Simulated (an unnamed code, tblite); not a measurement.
## A script for K2MgCl4 (GFN1-xTB)

These are simulated results from tblite 0.8.0, not measurements. The cell began as a database structure and was relaxed with r2SCAN in plane waves (unnamed code). It may be hypothetical. All runs are without spin polarisation.

Space group I4/mmm (No. 139), tetragonal; a = 4.937 Å, c = 15.608 Å in the conventional setting, 27.17 Å³ an atom. K has 9 Cl at 3.09–3.50 Å; Mg has 6 Cl at 2.47–2.50 Å; Cl has 1 Mg at 2.50 Å and 5 K at 3.09–3.50 Å; Cl has 2 Mg at 2.47 Å and 4 K at 3.31 Å.

tblite solves periodic systems at the zone centre alone, so the script builds a cluster of 2×2×1 conventional cells (56 atoms), which folds in a coarse mesh of k points.

Input script:

```python
import json
from ase import Atoms
from ase.build import make_supercell
from ase.units import Bohr, GPa, Hartree
from tblite.interface import Calculator

atoms = Atoms(['K', 'K', 'Mg', 'Cl', 'Cl', 'Cl', 'Cl'],
              cell=[[-2.46827703, 2.46827703, 7.80424572], [2.46827703, -2.46827703, 7.80424572], [2.46827703, 2.46827703, -7.80424572]],
              scaled_positions=[[0.641676294, 0.641676294, 0.0], [0.358323706, 0.358323706, 0.0], [0.0, 0.0, 0.0], [0.83976815, 0.83976815, 0.0], [0.16023185, 0.16023185, 0.0], [0.5, 0.0, 0.5], [0.0, 0.5, 0.5]],
              pbc=True)
cluster = make_supercell(atoms, [[0, 2, 2], [2, 0, 2], [1, 1, 0]])
calc = Calculator('GFN1-xTB', cluster.numbers, cluster.positions / Bohr, lattice=cluster.cell[:] / Bohr, periodic=cluster.pbc)
calc.set('temperature', 0.02 / Hartree)
calc.set('max-iter', 150)
res = calc.singlepoint()
levels = res.get('orbital-energies') * Hartree
nv = round(res.get('orbital-occupations').sum() / 2)
cells = len(cluster) // len(atoms)
out = {'energy_per_cell': res.get('energy') * Hartree / cells, 'homo': levels[nv - 1], 'lumo': levels[nv],
       'stress': (-res.get('virial') * Hartree / cluster.get_volume() / GPa).tolist(), 'charges': res.get('charges')[:len(atoms)].tolist(), 'electrons': 2 * nv / cells}
json.dump(out, open('results.json', 'w'))
for key, value in out.items():
    print(key, value)
```

Command: `python run.py`.

Output:

```
------------------------------------------------------------
  cycle        total energy    energy error   density error
------------------------------------------------------------
      1     -148.9323314723  -1.4870057E+02   6.4407811E-01
      2     -144.0483114622   4.8840200E+00   3.5828073E-01
      3      43.72663715876   1.8777495E+02   9.0847328E-01
      4     -143.5631006085  -1.8728974E+02   2.2749931E-01
      5     -147.8360884877  -4.2729879E+00   1.3319351E-01
      6     -150.2688767634  -2.4327883E+00   6.7465770E-02
      7     -150.5863588568  -3.1748209E-01   5.3499410E-02
      8     -151.1047051643  -5.1834631E-01   8.3771644E-03
      9     -151.1179885229  -1.3283359E-02   4.3379331E-04
     10     -151.1172161557   7.7236719E-04   2.0018961E-03
     11     -151.1179905517  -7.7439595E-04   1.8669847E-04
     12     -151.1179943276  -3.7758646E-06   1.2199591E-04
     13     -151.1179967747  -2.4471583E-06   3.4094185E-05
     14     -151.1179969294  -1.5469971E-07   1.3132241E-05
------------------------------------------------------------

energy_per_cell -514.0162687094262
homo -3.4658622631630145
lumo -0.6775693418088861
stress [[-2.3442504334479057, -4.687389716526378e-05, -4.236812352307823e-05], [-4.6873897165302156e-05, -2.3442504334480083, -4.236812350905861e-05], [-4.236812352306369e-05, -4.2368123509068375e-05, -2.8610860279460986]]
charges [0.6520668931739073, 0.6521144897224991, 0.6144039715262554, -0.5284970984109465, -0.5285296407160947, -0.43089882987134637, -0.43089882987133626]
electrons 32.0
```

The cycle table is in hartree for the whole cluster, and the lines after it are in eV (the energy for one cell). The printed stress is in GPa and positive in compression, and the pressure is its mean diagonal.

GFN1-xTB gives a gap of 2.79 eV. On the same cell, plane-wave PBE (unnamed code, 8×8×8 k points and the special points) gives a gap of 4.92 eV and r2SCAN a gap of 5.69 eV; on shared hosts these took about 23 and 51 core-seconds on the 7-atom cell. Semilocal gaps usually lie below measured ones. xTB was fitted to molecules, so gaps, charges and pressures of solids can be far off, and the gap also depends on the size of the cluster.

The same script was run on cells scaled at fixed shape and fractional coordinates:

```csv
volume (Å³/atom),energy (meV/atom),"pressure (GPa, positive in compression)",gap (eV)
23.91,-24.7,0.42,3.31
25.54,-19.8,-1.30,3.04
27.17,0.0,-2.52,2.79
28.80,30.2,-3.37,2.56
30.43,67.7,-3.97,2.36
```

A Birch-Murnaghan fit puts the minimum at 24.26 Å³/atom, 10.7 % below the given cell, with a bulk modulus of 28.2 GPa at fixed shape.

xTB was fitted mostly to molecules, and a small cluster samples few k points, so gaps, pressures and kinks along a curve can be far from a solid's.
